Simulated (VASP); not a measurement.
# GaAs (P6_3mc) in VASP: a series of runs

One crystal, GaAs, is run at these levels: PBE; tasks: single point.

Program: VASP 6.6.1. These are calculated values, not measurements. Logs are shortened: lines on timing, memory, paths and dates and some standing lists are left out, and cuts for length are marked.

## 1. The crystal as given

It takes space group P6_3mc (No. 186, hexagonal). The conventional cell has a = 4.007 Å, b = 4.007 Å, c = 6.608 Å, α = 90.00°, β = 90.00°, γ = 120.00°. Around Ga (site symmetry 3m) lie 4 As at 2.46 to 2.47 Å. As (site symmetry 3m) is surrounded by 4 Ga at 2.46 to 2.47 Å.

Measurements of this composition are mostly on another form, of space group No. 216.

## 2. Single point, PBE

The input, INCAR:

```
SYSTEM = GaAs
PREC = Accurate
ENCUT = 520
EDIFF = 1E-6
ISMEAR = 0
SIGMA = 0.01
LREAL = .False.
LASPH = .True.
NELM = 80
ALGO = Fast
ISIF = 2
LWAVE = .False.
LCHARG = .True.
GGA = PE
LELF = .True.
LVHAR = .True.
NBANDS = 26
```

The input, KPOINTS:

```
regular mesh
0
Gamma
  5 5 3
  0 0 0
```

The input, POSCAR:

```
GaAs
1.0
    4.0068678716      0.0000000000      0.0000000000
   -2.0034339358      3.4700904499      0.0000000000
    0.0000000000      0.0000000000      6.6079808916
Ga As
2 2
Direct
    0.3333333333      0.6666666667      1.0000000000
    0.6666666667      0.3333333333      0.5000000000
    0.3333333333      0.6666666667      0.3740000000
    0.6666666667      0.3333333333      0.8740000000
```

Potentials or basis: VASP PAW PBE potentials, release 64 (Ga_d, As).

Launch:

```sh
$ cat potpaw_PBE.64/Ga_d/POTCAR potpaw_PBE.64/As/POTCAR > POTCAR
$ mpirun -np 1 vasp_std > vasp.out
```

OUTCAR:

```text
SYSTEM = GaAs
   PREC = Accurate
   ENCUT = 520
   EDIFF = 1E-6
   ISMEAR = 0
   LREAL = .False.
   LASPH = .True.
   NELM = 80
   ISIF = 2
   GGA = PE

 ion  position               nearest neighbor table
   1  0.333  0.667  0.000-   4 2.46   4 2.46   4 2.46   3 2.47
   2  0.667  0.333  0.500-   3 2.46   3 2.46   3 2.46   4 2.47
   3  0.333  0.667  0.374-   2 2.46   2 2.46   2 2.46   1 2.47
   4  0.667  0.333  0.874-   1 2.46   1 2.46   1 2.46   2 2.47

  LATTYP: Found a hexagonal cell.
 ALAT       =     4.0068678716
 C/A-ratio  =     1.6491636618

  Lattice vectors:

 A1 = (   4.0068678716,   0.0000000000,   0.0000000000)
 A2 = (  -2.0034339358,   3.4700904499,   0.0000000000)
 A3 = (   0.0000000000,   0.0000000000,   6.6079808916)

Analysis of symmetry for initial positions (statically):
=====================================================================
 Subroutine PRICEL returns:
 Original cell was already a primitive cell.

 Routine SETGRP: Setting up the symmetry group for a
 hexagonal supercell.

 Subroutine GETGRP returns: Found 12 space group operations
 (whereof  6 operations were pure point group operations)
 out of a pool of 24 trial point group operations.

The static configuration has the point symmetry C_3v.
 The point group associated with its full space group is C_6v.

Analysis of symmetry for dynamics (positions and initial velocities):
=====================================================================
 Subroutine PRICEL returns:
 Original cell was already a primitive cell.

 Routine SETGRP: Setting up the symmetry group for a
 hexagonal supercell.

 Subroutine GETGRP returns: Found 12 space group operations
 (whereof  6 operations were pure point group operations)
 out of a pool of 24 trial point group operations.

The dynamic configuration has the point symmetry C_3v.
 The point group associated with its full space group is C_6v.

 Subroutine INISYM returns: Found 12 space group operations
 (whereof  6 operations are pure point group operations),
 and found     1 'primitive' translations

----------------------------------------------------------------------------------------

                                     Primitive cell

  volume of cell :      91.8786

  direct lattice vectors                    reciprocal lattice vectors
     4.006867872  0.000000000  0.000000000     0.249571494  0.144088463  0.000000000
    -2.003433936  3.470090450  0.000000000     0.000000000  0.288176926  0.000000000
     0.000000000  0.000000000  6.607980892     0.000000000  0.000000000  0.151332157

  length of vectors
     4.006867872  4.006903451  6.607980892     0.288179485  0.288176926  0.151332157

  position of ions in fractional coordinates (direct lattice)
     0.333333333  0.666666667  0.000000000
     0.666666667  0.333333333  0.500000000
     0.333333333  0.666666667  0.374000000
     0.666666667  0.333333333  0.874000000

  ion indices of the primitive-cell ions
   primitive index   ion index
                 1           1
                 2           2
                 3           3
                 4           4

----------------------------------------------------------------------------------------

 KPOINTS: regular mesh

Automatic generation of k-mesh.
 Grid dimensions read from file:
 generate k-points for:    5    5    3

 Generating k-lattice:

  Cartesian coordinates                     Fractional coordinates (reciprocal lattice)
     0.049914299  0.028817693  0.000000000     0.200000000  0.000000000  0.000000000
     0.000000000  0.057635385  0.000000000     0.000000000  0.200000000  0.000000000
     0.000000000  0.000000000  0.050444052     0.000000000  0.000000000  0.333333333

  Length of vectors
     0.057635897  0.057635385  0.050444052

  Shift w.r.t. Gamma in fractional coordinates (k-lattice)
     0.000000000  0.000000000  0.000000000

 Subroutine IBZKPT returns following result:
 ===========================================

 Found     10 irreducible k-points:

 Following reciprocal coordinates:
            Coordinates               Weight
  0.000000  0.000000  0.000000      1.000000
  0.200000  0.000000  0.000000      6.000000
  0.400000  0.000000  0.000000      6.000000
  0.200000  0.200000  0.000000      6.000000
  0.400000  0.200000  0.000000      6.000000
  0.000000  0.000000  0.333333      2.000000
  0.200000  0.000000  0.333333     12.000000
  0.400000  0.000000  0.333333     12.000000
  0.200000  0.200000  0.333333     12.000000
  0.400000  0.200000  0.333333     12.000000
   k-points           NKPTS =     10   k-points in BZ     NKDIM =     10   number of bands    NBANDS=     26
   number of dos      NEDOS =    301   number of ions     NIONS =      4
   total plane-waves  NPLWV =  45000
   dimension x,y,z NGX =    30 NGY =   30 NGZ =   50
   dimension x,y,z NGXF=    60 NGYF=   60 NGZF=  100
   ions per type =               2   2
   NGX,Y,Z   is equivalent  to a cutoff of  12.45, 12.45, 12.58 a.u.
   NGXF,Y,Z  is equivalent  to a cutoff of  24.89, 24.89, 25.16 a.u.
 SYSTEM =  GaAs
   PREC   = accura    normal or accurate (medium, high low for compatibility)
   ISTART =      0    job   : 0-new  1-cont  2-samecut
   ICHARG =      2    charge: 1-file 2-atom 10-const
   ISPIN  =      1    spin polarized calculation?
   LNONCOLLINEAR =      F non collinear calculations
   LSORBIT =      F    spin-orbit coupling
   LASPH  =      T    aspherical Exc in radial PAW
   ENCUT  =  520.0 eV  38.22 Ry    6.18 a.u.   7.45  7.45 12.29*2*pi/ulx,y,z
   NELM   =     80;   NELMIN=  2; NELMDL= -5     # of ELM steps
   EDIFF  = 0.1E-05   stopping-criterion for ELM
   LREAL  =      F    real-space projection
   EDIFFG = 0.1E-04   stopping-criterion for IOM
   NSW    =      0    number of steps for IOM
   IBRION =     -1    ionic relax: 0-MD 1-quasi-New 2-CG
   NFREE  =      0    steps in history (QN), initial steepest desc. (CG)
   ISIF   =      2    stress and relaxation
   ISYM   =      2    0-nonsym 1-usesym 2-fastsym
   POTIM  = 0.5000    time-step for ionic-motion
   TEBEG  =    0.0;   TEEND  =   0.0 temperature during run
   PSTRESS=    0.0 pullay stress
   NELECT =      36.0000    total number of electrons
   NUPDOWN=      -1.0000    fix difference up-down
   EMIN   =  10.00;   EMAX   =-10.00  energy-range for DOS
   EFERMI =   0.00;   METHOD = LEGACY
   ISMEAR =     0;   SIGMA  =   0.01  broadening in eV -4-tet -1-fermi 0-gaus
   EFERMI_NEDOS =   21; number of points for ismear=-14 and -15
   IALGO  =     68    algorithm
   IMIX   =      4    mixing-type and parameters
     AMIX     =   0.40;   BMIX     =  1.00
     AMIX_MAG =   1.60;   BMIX_MAG =  1.00
  volume/ion in A,a.u.               =      22.97       155.01
  Fermi-wavevector in a.u.,A,eV,Ry     =   1.197947  2.263791 19.525396  1.435076
  Thomas-Fermi vector in A             =   2.333848
   LORBIT       =      0    0 simple, 1 ext, 2 COOP (PROOUT), +10 PAW based schemes
   GGA     = PE    functional components
   LHFCALC =     F    Hartree Fock is set to
   AEXX    =    0.0000 exact exchange contribution
   IVDW    =     0    specifies the selected vdW correction
   LEPSILON=     F    determine dielectric tensor
   LRPA    =     F    only Hartree local field effects (RPA)
 non-spin polarized calculation
 RMM-DIIS sequential band-by-band and
 Gauss-broadening in eV      SIGMA  =   0.01
  energy-cutoff  :      520.00
  volume of cell :       91.88
 maximum number of plane-waves:      2539
 NGX is ok and might be reduce to    30
   NGX = 15   NGY = 15   NGZ = 25

 number of electron      35.9999961 magnetization

 Free energy of the ion-electron system (eV)
  ---------------------------------------------------
  ext. energy  EPLUGINS =         0.00000000
  ---------------------------------------------------
  free energy    TOTEN  =       -16.40931138 eV

  energy without entropy =      -16.40931138  energy(sigma->0) =      -16.40931138

 E-fermi :   3.9491     XC(G=0):  -9.5005

 val. band max:        3.8859497855   @ k =   0.0000   0.0000   0.0000
 cond. band min:       4.2808472962   @ k =   0.0000   0.0000   0.0000
 fundamental gap:      0.3948975106
 Fermi energy:         3.9491492611

 k-point     1 :       0.0000    0.0000    0.0000
  band No.  band energies     occupation
      1     -11.0841      2.00000
      2     -11.0112      2.00000
      3     -11.0064      2.00000
      4     -11.0063      2.00000
      5     -10.9942      2.00000
      6     -10.9942      2.00000
[... 18 lines left out ...]
     25       9.2420      0.00000
     26      11.1360      0.00000

 k-point     2 :       0.2000    0.0000    0.0000
  band No.  band energies     occupation
      1     -11.0944      2.00000
      2     -11.0357      2.00000
      3     -11.0035      2.00000
      4     -10.9991      2.00000
      5     -10.9849      2.00000
      6     -10.9844      2.00000
[... 18 lines left out ...]
     25      10.1590      0.00000
     26      10.6528      0.00000

 k-point     3 :       0.4000    0.0000    0.0000
  band No.  band energies     occupation
      1     -11.1097      2.00000
      2     -11.0785      2.00000
      3     -10.9932      2.00000
      4     -10.9910      2.00000
      5     -10.9702      2.00000
      6     -10.9694      2.00000
[... 18 lines left out ...]
     25      11.5831      0.00000
     26      12.5460      0.00000

 k-point     4 :       0.2000    0.2000    0.0000
  band No.  band energies     occupation
      1     -11.1043      2.00000
      2     -11.0690      2.00000
      3     -10.9949      2.00000
      4     -10.9923      2.00000
      5     -10.9753      2.00000
      6     -10.9741      2.00000
[... 18 lines left out ...]
     25      10.3569      0.00000
     26      11.4430      0.00000

 k-point     5 :       0.4000    0.2000    0.0000
  band No.  band energies     occupation
      1     -11.1060      2.00000
      2     -11.0905      2.00000
      3     -10.9944      2.00000
      4     -10.9838      2.00000
      5     -10.9707      2.00000
      6     -10.9694      2.00000
[... 18 lines left out ...]
     25      11.5350      0.00000
     26      12.1791      0.00000

 k-point     6 :       0.0000    0.0000    0.3333
  band No.  band energies     occupation
      1     -11.0670      2.00000
      2     -11.0308      2.00000
      3     -11.0038      2.00000
      4     -11.0038      2.00000
      5     -10.9978      2.00000
      6     -10.9977      2.00000
[... 18 lines left out ...]
     25       8.6382      0.00000
     26      11.0907      0.00000

 k-point     7 :       0.2000    0.0000    0.3333
  band No.  band energies     occupation
      1     -11.0806      2.00000
      2     -11.0517      2.00000
      3     -10.9978      2.00000
      4     -10.9956      2.00000
      5     -10.9890      2.00000
      6     -10.9883      2.00000
[... 18 lines left out ...]
     25       9.9376      0.00000
     26      10.5126      0.00000

 k-point     8 :       0.4000    0.0000    0.3333
  band No.  band energies     occupation
      1     -11.1010      2.00000
      2     -11.0854      2.00000
      3     -10.9897      2.00000
      4     -10.9853      2.00000
      5     -10.9783      2.00000
      6     -10.9748      2.00000
[... 18 lines left out ...]
     25      11.7628      0.00000
     26      12.5437      0.00000

 k-point     9 :       0.2000    0.2000    0.3333
  band No.  band energies     occupation
      1     -11.0948      2.00000
      2     -11.0770      2.00000
      3     -10.9900      2.00000
      4     -10.9896      2.00000
      5     -10.9801      2.00000
      6     -10.9781      2.00000
[... 18 lines left out ...]
     25       9.9583      0.00000
     26      11.3322      0.00000

 k-point    10 :       0.4000    0.2000    0.3333
  band No.  band energies     occupation
      1     -11.1006      2.00000
      2     -11.0927      2.00000
      3     -10.9871      2.00000
      4     -10.9833      2.00000
      5     -10.9772      2.00000
      6     -10.9742      2.00000
[... 18 lines left out ...]
     25      11.4396      0.00000
     26      12.3026      0.00000

------------------------ aborting loop because EDIFF is reached ----------------------------------------

  FORCE on cell =-STRESS in cart. coord.  units (eV):
  Direction    XX          YY          ZZ          XY          YZ          ZX
  --------------------------------------------------------------------------------------
  -------------------------------------------------------------------------------------
  Total        1.3887953      1.3888282      1.1699799      0.0000000      0.0000000      0.0000000
  in kB       24.2177746     24.2183481     20.4020769      0.0000000      0.0000000      0.0000000
  external PRESSURE =      22.9460665 kB  Pullay stress =       0.0000000 kB

 VOLUME and BASIS-vectors are now :
 -----------------------------------------------------------------------------
  energy-cutoff  :      520.00
  volume of cell :       91.88
      direct lattice vectors                 reciprocal lattice vectors
     4.006867872  0.000000000  0.000000000     0.249571494  0.144088463  0.000000000
    -2.003433936  3.470090450  0.000000000     0.000000000  0.288176926  0.000000000
     0.000000000  0.000000000  6.607980892     0.000000000  0.000000000  0.151332157

 POSITION                                       TOTAL-FORCE (eV/Angst)
 -----------------------------------------------------------------------------------
     -0.00000      2.31339      0.00000        -0.000000      0.000000      0.014216
      2.00343      1.15670      3.30399        -0.000000      0.000000      0.014216
     -0.00000      2.31339      2.47138        -0.000000     -0.000000     -0.014216
      2.00343      1.15670      5.77538         0.000000      0.000000     -0.014216
 -----------------------------------------------------------------------------------
    total drift:                               -0.000000     -0.000000     -0.000214

  FREE ENERGIE OF THE ION-ELECTRON SYSTEM (eV)
  ---------------------------------------------------
  free  energy   TOTEN  =       -16.4093113790 eV

  energy  without entropy=      -16.4093113790  energy(sigma->0) =      -16.40931138
```

Wall time 36 s (1 thread of Intel Xeon Platinum 8259CL at 2.50GHz (Skylake/Cascade Lake), shared host); peak memory 0.2 GiB.

Results:

```yaml
Free_energy: -16.4093 eV
Pressure: 2.3 GPa
Largest_force: 0.014 eV/Å
Band_gap_on_the_k_mesh: 0.39 eV, direct
```

Forces on the atoms (eV/Å):
```
Ga   0.000  0.000  0.014
Ga   0.000  0.000  0.014
As   0.000  0.000 -0.014
As   0.000  0.000 -0.014
```

PBE gaps usually lie below the measured ones, often by a third to a half.

## 3. Single point, PBE

This run uses another cell than the first one, of 22.29 Å³/atom, 0.970 times its volume.

The input, INCAR:

```
  PREC = Accurate
  ENCUT = 520
  EDIFF = 1E-6
  ISMEAR = 0
  SIGMA = 0.01
  LREAL = F
  LASPH = T
  NELM = 100
  ALGO = Normal
  ISIF = 2
  LWAVE = F
  LCHARG = F
  GGA = PE
  NBANDS = 26
```

The input, KPOINTS:

```
Automatic mesh
0
Gamma
  5 5 3
```

The input, POSCAR:

```
GaAs
1.0
    3.9667965078      0.0000000000      0.0000000000
   -1.9833982539      3.4353872200      0.0000000000
    0.0000000000      0.0000000000      6.5418966547
Ga As
2 2
Direct
    0.3333333333      0.6666666667      1.0000000000
    0.6666666667      0.3333333333      0.5000000000
    0.3333333333      0.6666666667      0.3740000000
    0.6666666667      0.3333333333      0.8740000000
```

Potentials or basis: VASP PAW PBE potentials, release 64 (Ga_d, As).

Launch:

```sh
$ cat potpaw_PBE.64/Ga_d/POTCAR potpaw_PBE.64/As/POTCAR > POTCAR
$ mpirun -np 1 vasp_std > vasp.out
```

OUTCAR:

```text
PREC = Accurate
   ENCUT = 520
   EDIFF = 1E-6
   ISMEAR = 0
   LREAL = F
   LASPH = T
   NELM = 100
   ISIF = 2
   GGA = PE

 ion  position               nearest neighbor table
   1  0.333  0.667  0.000-   4 2.43   4 2.43   4 2.43   3 2.45
   2  0.667  0.333  0.500-   3 2.43   3 2.43   3 2.43   4 2.45
   3  0.333  0.667  0.374-   2 2.43   2 2.43   2 2.43   1 2.45
   4  0.667  0.333  0.874-   1 2.43   1 2.43   1 2.43   2 2.45

  LATTYP: Found a hexagonal cell.
 ALAT       =     3.9667965078
[... 473 lines left out ...]

  FORCE on cell =-STRESS in cart. coord.  units (eV):
  Direction    XX          YY          ZZ          XY          YZ          ZX
  --------------------------------------------------------------------------------------
  -------------------------------------------------------------------------------------
  Total        2.5893062      2.5893676      2.3666468      0.0000000      0.0000000      0.0000000
  in kB       46.5344628     46.5355647     42.5328741      0.0000000      0.0000000      0.0000000
  external PRESSURE =      45.2009672 kB  Pullay stress =       0.0000000 kB

 VOLUME and BASIS-vectors are now :
 -----------------------------------------------------------------------------
  energy-cutoff  :      520.00
  volume of cell :       89.15
      direct lattice vectors                 reciprocal lattice vectors
     3.966796508  0.000000000  0.000000000     0.252092589  0.145544001  0.000000000
    -1.983398254  3.435387220  0.000000000     0.000000000  0.291088001  0.000000000
     0.000000000  0.000000000  6.541896655     0.000000000  0.000000000  0.152860868

 POSITION                                       TOTAL-FORCE (eV/Angst)
 -----------------------------------------------------------------------------------
     -0.00000      2.29026      0.00000         0.000000      0.000000      0.025068
      1.98340      1.14513      3.27095        -0.000000     -0.000000      0.025068
     -0.00000      2.29026      2.44667         0.000000     -0.000000     -0.025068
      1.98340      1.14513      5.71762        -0.000000      0.000000     -0.025068
 -----------------------------------------------------------------------------------
    total drift:                               -0.000000      0.000000      0.000931

  FREE ENERGIE OF THE ION-ELECTRON SYSTEM (eV)
  ---------------------------------------------------
  free  energy   TOTEN  =       -16.3520165968 eV

  energy  without entropy=      -16.3520165968  energy(sigma->0) =      -16.35201660
```

OSZICAR:

```text
N       E                     dE             d eps       ncg     rms          rms(c)
DAV:   1     0.246963633647E+03    0.24696E+03   -0.16876E+04   530   0.196E+03
DAV:   2     0.125545051966E+02   -0.23441E+03   -0.22579E+03   568   0.443E+02
DAV:   3    -0.157880871087E+02   -0.28343E+02   -0.27967E+02   652   0.122E+02
DAV:   4    -0.166808171824E+02   -0.89273E+00   -0.89071E+00   624   0.228E+01
DAV:   5    -0.166977184273E+02   -0.16901E-01   -0.16887E-01   658   0.301E+00    0.419E+00
DAV:   6    -0.163912859668E+02    0.30643E+00   -0.49879E-01   728   0.101E+01    0.242E+00
DAV:   7    -0.163493592362E+02    0.41927E-01   -0.26438E-01   650   0.278E+00    0.797E-01
DAV:   8    -0.163512897473E+02   -0.19305E-02   -0.43055E-02   622   0.255E+00    0.178E-01
DAV:   9    -0.163517582316E+02   -0.46848E-03   -0.60865E-03   642   0.129E+00    0.684E-02
DAV:  10    -0.163518482947E+02   -0.90063E-04   -0.78571E-04   630   0.259E-01    0.338E-02
DAV:  11    -0.163520159389E+02   -0.16764E-03   -0.32403E-04   646   0.968E-02    0.110E-02
DAV:  12    -0.163520158557E+02    0.83262E-07   -0.13662E-05   634   0.294E-02    0.844E-03
DAV:  13    -0.163520165968E+02   -0.74116E-06   -0.46586E-06   508   0.948E-03
   1 F= -.16352017E+02 E0= -.16352017E+02  d E =-.127223E-24
```

stdout:

```text
POSCAR found type information on POSCAR GaAs
 POSCAR found :  2 types and       4 ions
 scaLAPACK will be used
 LDA part: xc-table for (Slater+PW92), standard interpolation
 POSCAR, INCAR and KPOINTS ok, starting setup
 FFT: planning ... GRIDC
 FFT: planning ... GRID_SOFT
 FFT: planning ... GRID
 WAVECAR not read
 entering main loop
```

Wall time 24 s (1 thread of Intel Xeon Platinum 8259CL at 2.50GHz (Skylake/Cascade Lake), shared host); peak memory 0.19 GiB.

What came out:

```
Free energy            : -16.3520 eV
Pressure               : 4.5 GPa
Largest force          : 0.025 eV/Å
Band gap on the k mesh : 0.62 eV, direct
```

Forces in eV/Å, atoms in the order of the input:
```
Ga   0.000  0.000  0.025
Ga   0.000  0.000  0.025
As   0.000  0.000 -0.025
As   0.000  0.000 -0.025
```

Stress tensor (GPa, compression positive):
```
4.65 0.00 0.00
0.00 4.65 0.00
0.00 0.00 4.25
```

Caveat: an odd mesh through Γ misses points on the zone boundary, where band edges often lie.
